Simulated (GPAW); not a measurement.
Write an ASE script for GPAW 26.7.0 that does the following.

- Task: relaxation of cell and atoms
- Functional: PBEsol
- Dispersion: D3
- Potentials or basis: PAW data sets generated in the run's folder for this functional
- Cutoff: 800 eV
- Basis: pw
- k mesh: 9 × 9 × 8
- Occupations: fermi-dirac, width 0.05 eV
- Spin: no spin polarisation
- Maxiter: 150
- Optimizer: BFGS
- Fmax: 0.02 eV/Å
- Max steps: 60
- Convergence: density=1e-05 forces=0.0001

WC (Qusongite):

```
CELL_PARAMETERS angstrom
2.90650 0.00000 0.00000
-1.45325 2.51710 0.00000
0.00000 0.00000 2.83660
ATOMIC_POSITIONS crystal
W 0.00000 0.00000 0.00000
C 0.66667 0.33333 0.50000
```

The input as run:

run.py

```python
from ase import Atoms
from ase.calculators.mixing import SumCalculator
from ase.filters import FrechetCellFilter
from ase.io import write
from ase.optimize import BFGS
from dftd3.ase import DFTD3
from gpaw import GPAW, PW, setup_paths

setup_paths.insert(0, '.')

atoms = Atoms(['W', 'C'],
              cell=[[2.9065, 0.0, 0.0],
                    [-1.45325, 2.5171028361, 0.0],
                    [0.0, 0.0, 2.8366]],
              scaled_positions=[[0.0, 0.0, 0.0],
                                [0.6666666667, 0.3333333333, 0.5]],
              pbc=True)

calc = GPAW(mode=PW(800),
            xc='PBEsol',
            kpts={'size': (9, 9, 8), 'gamma': True},
            occupations={'name': 'fermi-dirac', 'width': 0.05},
            nbands=19,
            convergence={'density': 1e-05, 'forces': 0.0001},
            maxiter=150,
            txt='gpaw.txt')
atoms.calc = SumCalculator([calc, DFTD3(method='pbesol', damping='d3zero')])
opt = BFGS(FrechetCellFilter(atoms), trajectory='relax.traj', logfile='-')
done = opt.run(fmax=0.02, steps=60)
calc.write('gs.gpw')
write('result.traj', atoms)
print('Converged:', done)
print('Cell:', atoms.cell.cellpar().round(4))
print('Volume:', round(atoms.get_volume(), 4))
print(atoms.get_scaled_positions().round(5))
```

Potentials or basis: PAW data sets generated in the run's folder for this functional, pw.

Launch:

```sh
$ gpaw-setup -f PBEsol C W
$ OMP_NUM_THREADS=1 python run.py
```

It gave:

```
Relaxed volume                         : 10.18 Å³/atom
Relaxed cell                           : a = 2.886 Å, b = 2.886 Å, c = 2.821 Å, α = 90.00°, β = 90.00°, γ = 120.00°
Space group after relaxing (to 0.05 Å) : P-6m2 (No. 187)
Energy gained by relaxing              : 4.6 meV/atom
Ionic steps                            : 5
Pressure after relaxing                : 0.0 GPa
Band gap on the k mesh                 : none (metal or under the smearing width)
Dispersion energy per atom             : -0.292 eV
```

Caveat: the real-space grid changes only in steps as the cell moves; pairwise dispersion overbinds metals, which lowers pressure and volume.

It took 63 s on 1 thread of Arm Neoverse V2, with other jobs on the host, peak memory 0.25 GiB.
